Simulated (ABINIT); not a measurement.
Li2O:

```xyz
3
Lattice="0.0000 2.3269 2.3269 2.3269 0.0000 2.3269 2.3269 2.3269 0.0000" Properties=species:S:1:pos:R:3 pbc="T T T"
O     0.0000    0.0000    0.0000
Li    1.1634    1.1634    1.1634
Li    3.4903    3.4903    3.4903
```

The cell comes from a database or a generator and needn't be the stable form of this composition.

Base run:

* Program: ABINIT 10.8.3 (patched build)
* Functional: BP86
* Potentials or basis: JTH PAW PBE v2.0
* Cutoff: 626 eV
* k mesh: 10 × 10 × 10
* Occupations: fermi-dirac, width 0.05 eV
* Spin: no spin polarisation

Its results: band gap on the k mesh 5.04 eV, indirect (least direct gap 5.17 eV); pressure -1.3 GPa.

Q: The run is repeated on the same cell with these changes: functional from BP86 to PBEsol. What comes out?

A: Band gap on the k mesh 4.78 eV, indirect (least direct gap 4.98 eV); pressure -4.0 GPa.

Caveats: the PAW data sets were made with another functional, which shifts forces and pressure a little.

Wall times with 3 atoms in the input: BP86 band structure, 34 s; PBEsol band structure, 36 s. They ran on one thread of Arm Neoverse V2. Launch command: `abinit run.abi > log 2>&1`. Each time covers all that its run computed. The hosts were shared with other jobs.
